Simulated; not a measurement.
# InGaP2: a trial structure relaxed

Where does this trial cell of InGaP2 go when cell and atoms are let free?

Program: an electronic-structure code. Level of theory: DFT PBE, scalar-relativistic, plane waves, PAW. These are calculated values, not measurements.

## Step 1: The structure to begin with

It takes space group R3m (No. 160, trigonal). The conventional cell has a = 4.055 Å, b = 4.055 Å, c = 19.903 Å, α = 90.00°, β = 90.00°, γ = 120.00°. In (site symmetry 3m) is surrounded by 4 P at 2.52 to 2.58 Å. Ga (site symmetry 3m) is surrounded by 4 P at 2.38 to 2.45 Å. Around P (site symmetry 3m) lie 1 Ga at 2.38 Å and 3 In at 2.52 Å. Around P (site symmetry 3m) lie 3 Ga at 2.45 Å and 1 In at 2.58 Å.

Coordinates:

```xyz
4
Lattice="2.0274 1.1705 6.6343 -2.0274 1.1705 6.6343 0.0000 -2.3410 6.6343" Properties=species:S:1:pos:R:3 pbc="T T T"
In    0.0000    0.0000    9.9564
Ga    0.0000    0.0000    0.0044
P     0.0000    0.0000    2.3799
P     0.0000    0.0000   12.5381
```

The start is a polymorph listed in a database, not an invented cell.

## Step 2: Probe: one point on a coarse mesh

input.yaml

```yaml
crystal:
  lattice:
    - [2.02737183, 1.17050367, 6.63434267]
    - [-2.02737183, 1.17050367, 6.63434267]
    - [0.0, -2.34100734, 6.63434267]
  atoms:
    - { symbol: In, position: [0.500247, 0.500247, 0.500247] }
    - { symbol: Ga, position: [0.000219, 0.000219, 0.000219] }
    - { symbol: P, position: [0.119575, 0.119575, 0.119575] }
    - { symbol: P, position: [0.62995797, 0.62995797, 0.62995797] }
basis:
  ecutwfc: 420
kpoints:
  mp_grid: { grid: [6, 6, 6] }
hamiltonian:
  xc: pbe
scf:
  occupations: { method: gaussian, width: 0.1 }
  lower_state_search: "off"
output:
  forces: true
  stress: true
  eigenvalues: true
```

Command:

```
$ dft run input.yaml --threads 1 --pin off --max-ram 2560MiB --backend cpu --events-out ev --progress --plain --runs-dir out
```

What it wrote, shortened:

```text
[...]
SCF converged after 7 iterations
Free energy (F): -10893.408108 eV
[...]
E sigma→0 (E₀):  -10893.408108 eV
Entropy (-TS):   -0.000000 eV (-0.000 meV/atom)
Fermi energy:    6.924968 eV
[...]
--- Forces (eV/Å), atoms counted from 1 ---
  atom   1  In     0.00000000     0.00000000     0.06145119
  atom   2  Ga     0.00000000     0.00000000    -0.00724856
  atom   3  P     -0.00000000     0.00000000    -0.00997976
  atom   4  P      0.00000000    -0.00000000    -0.04424317
[...]
--- Stress (GPa, compression-positive) ---
        0.091036       0.000000       0.000000
        0.000000       0.091036      -0.000000
        0.000000      -0.000000       0.045873
  P = ⅓ Tr σ = 0.0760 GPa (0.760 kbar)
--- Band table (eV; the first three rows and the last of 32) ---
  k-point 0: bands = ["-8.0425", "-7.9835", "-7.9835", "-7.9259", "-7.9259", "-7.5645", "-7.5100", "-7.5100", "-7.3699", "-7.3699", "-5.1523", "-3.3624", "0.5740", "5.4847", "5.4847", "6.4682", "6.6430", "6.6430", "7.1949", "8.2475", "10.4587", "10.4587"]
[...]
```

Wall time 4.9 s (1 thread of Intel Xeon Platinum 8488C (Sapphire Rapids), shared host); peak memory 0.41 GiB.

Read-out: pressure 0.1 GPa, largest force 0.06 eV/Å, gap on this mesh 0.55 eV. The relaxation goes to the converged mesh at once.

## Step 3: Relaxation on the finer mesh

input.yaml: that of step 2 with these lines changed.

```diff
@@ -13,3 +13,3 @@
 kpoints:
-  mp_grid: { grid: [6, 6, 6] }
+  mp_grid: { grid: [12, 12, 12] }
 hamiltonian:
@@ -17,4 +17,3 @@
 scf:
-  occupations: { method: gaussian, width: 0.1 }
-  lower_state_search: "off"
+  occupations: { method: gaussian, width: 0.02 }
 output:
@@ -23 +22,6 @@
   eigenvalues: true
+relax:
+  adjacent_minimum: "off"
+  f_tol: 0.01
+  max_steps: 80
+  cell: { stress_tol: 0.05 }
```

Command:

```
$ dft run input.yaml --threads 1 --pin off --max-ram 2560MiB --backend cpu --events-out ev --progress --plain --runs-dir out
```

What it wrote:

```text
Warning: RAYON_NUM_THREADS=1 ignored (pool sized by the plan → 1); use --threads N
basis.fft_grid_basis auto: the FFT boxes are laid along the combinations [[1, 0, -1], [0, 1, -1], [0, 0, 1]] of the cell's own vectors, 4.055, 4.055 and 7.035 Å long. The dense box has 30×30×48 points. Along the cell's own vectors, as sized, it would have 48×48×48, 2.56 times as many. Of the 6 symmetry operations that the crystal satisfies within crystal.symmetry.tolerance (time reversal apart; of a slab, those that keep its plane) the dense box along the cell's own vectors carries 6, and the one as laid loses 4 of those. basis.fft_grid_basis: typed keeps the cell's own vectors: state it where this run's energies or levels are differenced outside the engine with another run's, or held beside a run that keeps those vectors.
Engine: dft, x86_64-unknown-linux-gnu
Pseudopotentials: kind: paw
Pseudopotential: In, paw, valence charge 13, recommended cutoff 420 eV (normal), In.paw
Pseudopotential: Ga, paw, valence charge 13, recommended cutoff 420 eV (normal), Ga.paw
Pseudopotential: P, paw, valence charge 5, recommended cutoff 420 eV (normal), P.paw
Functional definition: PBE
  parameter kappa = 0.804
  parameter beta = 0.06672455060314922
  exchange = pbe_x(kappa = kappa, mu = beta*pi^2/3)
  correlation = pbe_c(beta = beta)
Crystal: 4 atoms, lattice volume = 94.462 Å³
Basis set: ecut = 420 eV, 1853 PW (Γ), FFT grids on a1−a3, a2−a3, a3, exchange–correlation on 60×60×96 points (8 copies of the dense FFT grid, shifted against one another)
Bands: 22, of which v1, the nominal top of the filled ones, is band 18 counted from 1 (17 counted from 0)
Symmetry: 6 space group operations
Space group: R3m (ITA 160), of the structure as read, at distance tolerance 4.6e-5 Å
k-points: 189 of 1728 (time reversal used)
Non-local potential: In, projectors of the file, l = 0: 2, l = 1: 2, l = 2: 2, l = 3: 2
Non-local potential: Ga, projectors of the file, l = 0: 2, l = 1: 2, l = 2: 3, l = 3: 1
Non-local potential: P, projectors of the file, l = 0: 2, l = 1: 2, l = 2: 2
PAW form: soft (Blöchl's): semilocal exchange-correlation on the pseudo side does not see the compensation charge
PAW one-centre angular grid: In, 590 points (default); XC on 64 Gauss nodes
PAW one-centre angular grid: Ga, 590 points (default); XC on 64 Gauss nodes
PAW one-centre angular grid: P, 110 points (default); XC on 64 Gauss nodes
Initial density: superposition of atomic densities (neutral atoms: chi_scale 0, normalization atom), corrected by the library's trained network
Initial wavefunctions: pseudopotential atomic-orbital guess
Functional: x = pbe(κ = 0.804, μ = 0.2195149727645171), c = pbe(β = 0.06672455060314922)
SCF iter   1: F=—  HF=-10893.427491 eV  |F-HF|=—  |Δ(HF+E_count)|=         —  Δρ=1.75e-3  dr2=7.09e-3  ethr=1.77e-3  ⟨swp⟩=7.1  Hψ=22355  notcnv=0
preconditioner: auto → Resta (q_TF=auto, 2.323 Å⁻¹)  ε∞=3.9  [insulator: Δε(μ)=0.581 eV  Ē_g=13.441 eV  σ=0.020 eV  W_gap=1.00  n_scr=22 (ndim 8)  ℏωp=22.9 eV  f_vac=0.020  D(μ)=0.00/eV (n_scr^D=0)  ε∞_Penn≈3.9]
SCF iter   2: F=—  HF=-10893.422533 eV  |F-HF|=—  |Δ(HF+E_count)|=   4.96e-3  Δρ=9.83e-4  dr2=1.35e-3  ethr=1.97e-5  ⟨swp⟩=2.4  Hψ=9964  notcnv=0
SCF iter   3: F=—  HF=-10893.422366 eV  |F-HF|=—  |Δ(HF+E_count)|=   1.66e-4  Δρ=4.14e-4  dr2=2.77e-4  ethr=3.74e-6  ⟨swp⟩=2.0  Hψ=8060  notcnv=0
SCF iter   4: F=—  HF=-10893.422388 eV  |F-HF|=—  |Δ(HF+E_count)|=   2.16e-5  Δρ=1.90e-4  dr2=5.33e-5  ethr=7.69e-7  ⟨swp⟩=2.0  Hψ=7525  notcnv=0
SCF iter   5: F=—  HF=-10893.422420 eV  |F-HF|=—  |Δ(HF+E_count)|=   3.20e-5  Δρ=7.73e-5  dr2=8.60e-6  ethr=1.48e-7  ⟨swp⟩=3.0  Hψ=7829  notcnv=0
SCF iter   6: F=—  HF=-10893.422432 eV  |F-HF|=—  |Δ(HF+E_count)|=   1.23e-5  Δρ=2.37e-5  dr2=7.96e-7  ethr=2.39e-8  ⟨swp⟩=2.0  Hψ=7608  notcnv=0
SCF iter   7: F=-10893.422433 eV  HF=-10893.422433 eV  |F-HF|=3.34e-8  |Δ(HF+E_count)|=   1.40e-6  Δρ=6.96e-6  dr2=6.17e-8  ethr=2.78e-10  ⟨swp⟩=4.2  Hψ=21812  notcnv=0
SCF 1 converged in 7 iterations: F = -10893.422433 eV  dr2 = 6.17e-8
relax step   1: F+E_penalty+E_count = -10893.42243342 eV  Δ(F+E_penalty+E_count) = +0.000e0 eV  max|allowed force component| = 6.325e-2 eV/Å  Δτ_max = 0.0000 Å  P = +0.085 GPa  Ω = 94.462 Å³  (7 SCF iters, dr2 threshold 1.00e-7 eV, accepted)
Crystal: 4 atoms, lattice volume = 94.535 Å³
Initial density: handed on by an earlier stage of this run
Initial wavefunctions: those handed on with the density
iter 1 solved again at ethr=3.43e-7 eV; its pass at ethr=3.10e-3 eV (dr2=1.23e-4 eV) is discarded
SCF iter   1: F=—  HF=-10893.422745 eV  |F-HF|=—  |Δ(HF+E_count)|=         —  Δρ=4.17e-4  dr2=1.32e-4  ethr=3.43e-7  ⟨swp⟩=3.0  Hψ=26035  notcnv=0
preconditioner: auto → Resta (q_TF=auto, 2.323 Å⁻¹)  ε∞=3.9  [insulator: Δε(μ)=0.534 eV  Ē_g=13.425 eV  σ=0.020 eV  W_gap=1.00  n_scr=22 (ndim 8)  ℏωp=22.9 eV  f_vac=0.016  D(μ)=0.00/eV (n_scr^D=0)  ε∞_Penn≈3.9]
SCF iter   2: F=—  HF=-10893.422712 eV  |F-HF|=—  |Δ(HF+E_count)|=   3.37e-5  Δρ=1.98e-4  dr2=3.13e-5  ethr=3.43e-7  ⟨swp⟩=2.1  Hψ=6421  notcnv=0
SCF iter   3: F=—  HF=-10893.422705 eV  |F-HF|=—  |Δ(HF+E_count)|=   6.74e-6  Δρ=4.72e-5  dr2=2.88e-6  ethr=8.70e-8  ⟨swp⟩=2.6  Hψ=5870  notcnv=0
SCF iter   4: F=—  HF=-10893.422705 eV  |F-HF|=—  |Δ(HF+E_count)|=   3.03e-9  Δρ=1.54e-5  dr2=2.39e-7  ethr=6.95e-10  ⟨swp⟩=5.1  Hψ=21516  notcnv=0
SCF iter   5: F=-10893.422705 eV  HF=-10893.422705 eV  |F-HF|=1.20e-8  |Δ(HF+E_count)|=   6.39e-8  Δρ=7.84e-6  dr2=5.40e-8  ethr=6.64e-10  ⟨swp⟩=5.4  Hψ=17174  notcnv=0
SCF 2 converged in 5 iterations: F = -10893.422705 eV  dr2 = 5.40e-8
relax step   2: F+E_penalty+E_count = -10893.42270474 eV  Δ(F+E_penalty+E_count) = -2.713e-4 eV  max|allowed force component| = 2.069e-2 eV/Å  Δτ_max = 0.0074 Å  P = +0.013 GPa  Ω = 94.535 Å³  energy of the carried Pulay correction = -1.675e-5 eV  (5 SCF iters, dr2 threshold 2.50e-7 eV, accepted)
Crystal: 4 atoms, lattice volume = 94.552 Å³
iter 1 solved again at ethr=2.03e-8 eV; its pass at ethr=3.10e-3 eV (dr2=7.29e-6 eV) is discarded
SCF iter   1: F=—  HF=-10893.422744 eV  |F-HF|=—  |Δ(HF+E_count)|=         —  Δρ=1.10e-4  dr2=7.80e-6  ethr=2.03e-8  ⟨swp⟩=3.0  Hψ=25341  notcnv=0
preconditioner: auto → Resta (q_TF=auto, 2.323 Å⁻¹)  ε∞=3.9  [insulator: Δε(μ)=0.533 eV  Ē_g=13.424 eV  σ=0.020 eV  W_gap=1.00  n_scr=22 (ndim 8)  ℏωp=22.9 eV  f_vac=0.016  D(μ)=0.00/eV (n_scr^D=0)  ε∞_Penn≈3.9]
SCF iter   2: F=—  HF=-10893.422738 eV  |F-HF|=—  |Δ(HF+E_count)|=   5.18e-6  Δρ=5.32e-5  dr2=2.01e-6  ethr=2.03e-8  ⟨swp⟩=2.7  Hψ=6580  notcnv=0
SCF iter   3: F=—  HF=-10893.422738 eV  |F-HF|=—  |Δ(HF+E_count)|=   4.90e-7  Δρ=1.03e-5  dr2=1.25e-7  ethr=5.58e-9  ⟨swp⟩=2.4  Hψ=5642  notcnv=0
SCF iter   4: F=-10893.422738 eV  HF=-10893.422738 eV  |F-HF|=1.59e-9  |Δ(HF+E_count)|=   1.25e-8  Δρ=2.38e-6  dr2=6.70e-9  ethr=7.43e-11  ⟨swp⟩=6.9  Hψ=19608  notcnv=0
SCF 3 converged in 4 iterations: F = -10893.422738 eV  dr2 = 6.70e-9
relax step   3: F+E_penalty+E_count = -10893.42273782 eV  Δ(F+E_penalty+E_count) = -3.309e-5 eV  max|allowed force component| = 1.976e-3 eV/Å  Δτ_max = 0.0019 Å  P = +0.006 GPa  Ω = 94.552 Å³  energy of the carried Pulay correction = -2.062e-5 eV  (4 SCF iters, dr2 threshold 2.68e-8 eV, accepted)
Initial wavefunctions: pseudopotential atomic-orbital guess (no wavefunctions were taken with the density)
iter 1 solved again at ethr=7.06e-7 eV; its pass at ethr=3.10e-3 eV (dr2=2.54e-4 eV) is discarded
SCF iter   1: F=—  HF=-10893.422760 eV  |F-HF|=—  |Δ(HF+E_count)|=         —  Δρ=4.22e-6  dr2=1.05e-8  ethr=7.06e-7  ⟨swp⟩=3.0  Hψ=32610  notcnv=0
eigensolver tolerance schedule: the retry pair's looser diagonalisation over-reported the residual by 24300.37 of it (diagonalisation noise at an unbounded share of the residual, at the tolerance the schedule requests for it); recorded, not acted on — ethr = c·dr2/N_el stays at c = 1.0e-1
SCF iter   2: F=—  HF=-10893.422755 eV  |F-HF|=—  |Δ(HF+E_count)|=   5.31e-6  Δρ=3.28e-6  dr2=7.32e-9  ethr=2.90e-11  ⟨swp⟩=4.0  Hψ=11804  notcnv=0
SCF iter   3: F=—  HF=-10893.422755 eV  |F-HF|=—  |Δ(HF+E_count)|=   1.51e-9  Δρ=1.89e-6  dr2=2.87e-9  ethr=2.03e-11  ⟨swp⟩=2.9  Hψ=7303  notcnv=0
SCF iter   4: F=—  HF=-10893.422755 eV  |F-HF|=—  |Δ(HF+E_count)|=   1.64e-9  Δρ=9.96e-7  dr2=7.21e-10  ethr=7.98e-12  ⟨swp⟩=2.0  Hψ=6699  notcnv=0
SCF iter   5: F=—  HF=-10893.422755 eV  |F-HF|=—  |Δ(HF+E_count)|=  1.20e-10  Δρ=8.82e-7  dr2=4.50e-10  ethr=2.00e-12  ⟨swp⟩=2.0  Hψ=7225  notcnv=0
SCF iter   6: F=-10893.422755 eV  HF=-10893.422755 eV  |F-HF|=3.64e-11  |Δ(HF+E_count)|=  2.16e-10  Δρ=2.74e-7  dr2=3.74e-11  ethr=1.00e-12  ⟨swp⟩=5.0  Hψ=20427  notcnv=0
SCF 4 converged in 6 iterations: F = -10893.422755 eV  dr2 = 3.74e-11
relax step   4: F+E_penalty+E_count = -10893.42275511 eV  Δ(F+E_penalty+E_count) = -1.729e-5 eV  max|allowed force component| = 1.957e-3 eV/Å  Δτ_max = 0.0000 Å  P = +0.006 GPa  Ω = 94.552 Å³  stress off target by 9.22e-3 GPa  SCF on the basis re-selected at this cell (its energy is not comparable with the rows above)  (6 SCF iters)
basis re-selected at this cell: Δ(F+E_penalty+E_count) = -1.729e-5 eV, ΔP = +0.000 GPa vs the last step (what re-selecting the basis moved, of the pressure what is left beyond the Pulay correction that the steps carried, after the strain that the cell walked since its last selection, with what the two solves' SCF thresholds leave and, on support functions, any second-order correction that the steps lacked; it is no measure of the basis error at this ecutwfc). This SCF's stress stands 9.22e-3 GPa from its target on what of the cell is left free (relax.cell.stress_tol is 5.00e-2 GPa) and its largest allowed force component is 1.96e-3 eV/Å (relax.f_tol is 1.00e-2 eV/Å): within both
SCF converged after 6 iterations
Free energy (F): -10893.422755 eV
Harris-Foulkes:  -10893.422755 eV  (|F-HF|=3.64e-11)
Internal energy: -10893.422755 eV  (E = F + TS)
E sigma→0 (E₀):  -10893.422755 eV
Fermi energy:    6.907294 eV
--- Per-component energies (eV) ---
  E_band       = -125.172440
  E_kinetic    = 497.409751
  E_local      = -3666.024140  (includes V_loc(G=0)·N_el)
  E_nonlocal   = 860.351539
  E_hartree    = 1596.356302
  E_xc         = -406.085975
  E_vxc        = -277.184099  (∫ρ·V_xc dr)
  E_paw        = -7284.127606  (= ΣΔE_a)
  E_vpaw       = -732.438404  (= ΣTr[D̂ρ^β])
  E_aug_tail   = -0.000078  (compensation charges beyond the density's cutoff)
  E_ewald      = -2491.302547
  E_smearing   = -0.000000  (= −TS)
  E_closure    = -0.000000  (closes the sum)
  Σ components = -10893.422755   (vs F -10893.422755, Δ=0.00e0)
--- Forces (eV/Å), atoms counted from 1 ---
  atom   1  In    -0.00000000    -0.00000000    -0.00034530
  atom   2  Ga     0.00000000    -0.00000000    -0.00104165
  atom   3  P     -0.00000000     0.00000000     0.00195671
  atom   4  P     -0.00000000    -0.00000000    -0.00056978
  max |Σ_I F_I| component: 2.40e-8 eV/Å
--- Stress (GPa, compression-positive) ---
        0.004540       0.000000       0.000000
        0.000000       0.004540      -0.000000
        0.000000      -0.000000       0.009224
  P = ⅓ Tr σ = 0.0061 GPa (0.061 kbar)
--- Band table (eV; the first three rows and the last of 189) ---
  k-point 0: bands = ["-8.0536", "-7.9967", "-7.9967", "-7.9385", "-7.9385", "-7.5715", "-7.5151", "-7.5151", "-7.3763", "-7.3763", "-5.1601", "-3.3772", "0.5500", "5.4761", "5.4761", "6.4394", "6.6400", "6.6400", "7.1740", "8.2490", "10.4467", "10.4467"]
  k-point 1: bands = ["-8.0530", "-7.9989", "-7.9950", "-7.9392", "-7.9383", "-7.5735", "-7.5164", "-7.5105", "-7.3790", "-7.3758", "-5.0865", "-3.3283", "0.5944", "4.9019", "5.3895", "5.8691", "6.3741", "6.4884", "7.8533", "8.6904", "10.3323", "10.6674"]
  k-point 2: bands = ["-8.0516", "-8.0043", "-7.9905", "-7.9413", "-7.9375", "-7.5850", "-7.5137", "-7.4984", "-7.3858", "-7.3739", "-4.8707", "-3.1908", "0.7046", "3.9527", "4.7739", "5.1759", "6.0615", "6.1304", "8.5821", "9.3159", "10.1545", "11.0143"]
  k-point 188: bands = ["-8.0515", "-7.9960", "-7.9960", "-7.9379", "-7.9379", "-7.5772", "-7.5162", "-7.5162", "-7.3767", "-7.3767", "-4.6219", "-4.3099", "2.7558", "3.0849", "5.6841", "5.6841", "6.2722", "6.2722", "7.7772", "8.9782", "10.9159", "10.9159"]
--- Relaxed structure (3 steps of the walk, 3 accepted, 1 SCFs on fresh bases) ---
  F+E_penalty+E_count = -10893.42275511 eV   max|allowed force component| = 1.957e-3 eV/Å   (the final SCF, on the basis selected at the relaxed cell)
  cell:  # Å, volume = 94.5524 Å³
    - [2.026668277047274, 1.1700974753113185, 6.645327137956259]
    - [-2.026668277047274, 1.1700974753113185, 6.645327137956259]
    - [-2.3101965864336026e-33, -2.340194950622637, 6.645327137956259]
  atoms:
    - { symbol: In, position: [0.5005253548900548, 0.5005253548900548, 0.5005253548900548] }
    - { symbol: Ga, position: [0.00021932266884566135, 0.00021932266884566135, 0.00021932266884566135] }
    - { symbol: P, position: [0.1194909164870798, 0.1194909164870798, 0.1194909164870798] }
    - { symbol: P, position: [0.6297633759540199, 0.6297633759540199, 0.6297633759540199] }
```

Run time: 2.2 min. Hardware: 1 thread of Intel Xeon Platinum 8488C (Sapphire Rapids), shared host; peak memory 0.67 GiB.

Relaxation path:

```csv
step,E - E(step 1) (eV/cell),largest force component (eV/Å),pressure (GPa),volume (Å³)
1,0.0000,0.0632,0.08,94.46
2,-0.0003,0.0207,0.01,94.54
3,-0.0003,0.0020,0.01,94.55
4,-0.0003,0.0020,0.01,94.55
```

Step 1 is the start. Step 4 repeats the geometry before it on a plane-wave basis chosen anew for that cell, so its energy need not be comparable with the rows above.

Lengths and angles in the start's conventional setting:

|  | before | after | change |
| --- | --- | --- | --- |
| a (Å) | 4.055 | 4.053 | 0.0 % |
| b (Å) | 4.055 | 4.053 | 0.0 % |
| c (Å) | 19.903 | 19.936 | +0.2 % |
| volume (Å³/atom) | 23.62 | 23.64 | +0.1 % |
| shortest distance (Å) | 2.376 | 2.378 | +0.1 % |
| space group (0.01 Å) | R3m | R3m | same |

The run keeps the 6 symmetry operations of the start, so it could not have lowered the symmetry.

## Step 4: Variant: xc lda, ecutwfc left out

input.yaml

```yaml
crystal:
  lattice:
    - [2.026668277, 1.1700974753, 6.645327138]
    - [-2.026668277, 1.1700974753, 6.645327138]
    - [0.0, -2.3401949506, 6.645327138]
  atoms:
    - { symbol: In, position: [0.5005253549, 0.5005253549, 0.5005253549] }
    - { symbol: Ga, position: [0.0002193227, 0.0002193227, 0.0002193227] }
    - { symbol: P, position: [0.1194909165, 0.1194909165, 0.1194909165] }
    - { symbol: P, position: [0.629763376, 0.629763376, 0.629763376] }
kpoints:
  mp_grid: { grid: [12, 12, 12] }
hamiltonian:
  xc: lda
scf:
  occupations: { method: gaussian, width: 0.02 }
output:
  forces: true
  eigenvalues: true
  stress: true
```

Command:

```
$ dft run input.yaml --threads 1 --pin off --max-ram 2560MiB --backend cpu --events-out ev --progress --plain --runs-dir out
```

What it wrote, shortened:

```text
Warning: RAYON_NUM_THREADS=1 ignored (pool sized by the plan → 1); use --threads N
[...]
[... 4 set-up lines as earlier in the session ...]
Functional definition: SPW92
[...]
Crystal: 4 atoms, lattice volume = 94.552 Å³
Basis set: ecut = 420 eV, 1853 PW (Γ), FFT grids on a1−a3, a2−a3, a3
Bands: 22, of which v1, the nominal top of the filled ones, is band 18 counted from 1 (17 counted from 0)
[... 2 set-up lines as earlier in the session ...]
k-points: 189 of 1728 (time reversal used)
[...]
SCF iter   1: F=—  HF=-10617.104718 eV  |F-HF|=—  |Δ(HF+E_count)|=         —  Δρ=7.60e-3  dr2=5.84e-2  ethr=1.77e-3  ⟨swp⟩=7.1  Hψ=23077  notcnv=0
[...]
SCF iter   7: F=-10617.084243 eV  HF=-10617.084243 eV  |F-HF|=5.82e-9  |Δ(HF+E_count)|=   1.61e-7  Δρ=6.35e-6  dr2=3.78e-8  ethr=2.78e-10  ⟨swp⟩=7.1  Hψ=19437  notcnv=0
[...]
SCF converged after 7 iterations
Free energy (F): -10617.084243 eV
[...]
E sigma→0 (E₀):  -10617.084243 eV
Fermi energy:    6.561552 eV
[...]
--- Forces (eV/Å), atoms counted from 1 ---
  atom   1  In     0.00000000    -0.00000000    -0.05328923
  atom   2  Ga     0.00000000    -0.00000000     0.04586948
  atom   3  P      0.00000000     0.00000000     0.03415411
  atom   4  P      0.00000000    -0.00000000    -0.02673828
[...]
--- Stress (GPa, compression-positive) ---
       -4.423983       0.000000      -0.000000
        0.000000      -4.423983      -0.000000
       -0.000000      -0.000000      -4.532412
  P = ⅓ Tr σ = -4.4601 GPa (-44.601 kbar)
--- Band table (eV; the first three rows and the last of 189) ---
[... band rows left out ...]
[...]
```

Run time: 29 s. Hardware: 1 thread of Intel Xeon Platinum 8488C (Sapphire Rapids), shared host; peak memory 0.64 GiB.

| run | ending | energy change | pressure (GPa) | gap (eV) | force (eV/Å) | cycles | time |
| --- | --- | --- | --- | --- | --- | --- | --- |
| step 3 | converged | - | 0.0 | 0.53 | 0.00 | - | 2.2 min |
| variant | converged | not comparable | -4.5 | 0.34 | 0.05 | 7 | 29 s |

Total energies don't compare across a change of functional; the pressure goes from 0.0 to -4.5 GPa, the gap on the mesh goes from 0.53 to 0.34 eV and the largest force goes from 0.00 to 0.05 eV/Å. At this fixed cell a lower pressure means that this functional prefers a smaller volume than the reference.

## Step 5: What came out

| quantity | value |
| --- | --- |
| symmetry at the end (tolerance 0.02 Å) | space group R3m (No. 160) |
| conventional cell | a = 4.053 Å, b = 4.053 Å, c = 19.936 Å, α = 90.00°, β = 90.00°, γ = 120.00° |
| volume | 23.64 Å³/atom |
| energy over the elements, black P | -0.30 eV/atom |
| gap on the mesh | 0.53 eV |

In words: The space group R3m (No. 160) is kept, at nearly the size of the first guess. A negative formation energy is needed for stability but isn't enough; other structures and compounds were not set against it here. No finished test with a distortion of lower symmetry is shown, so the end may be a saddle point.
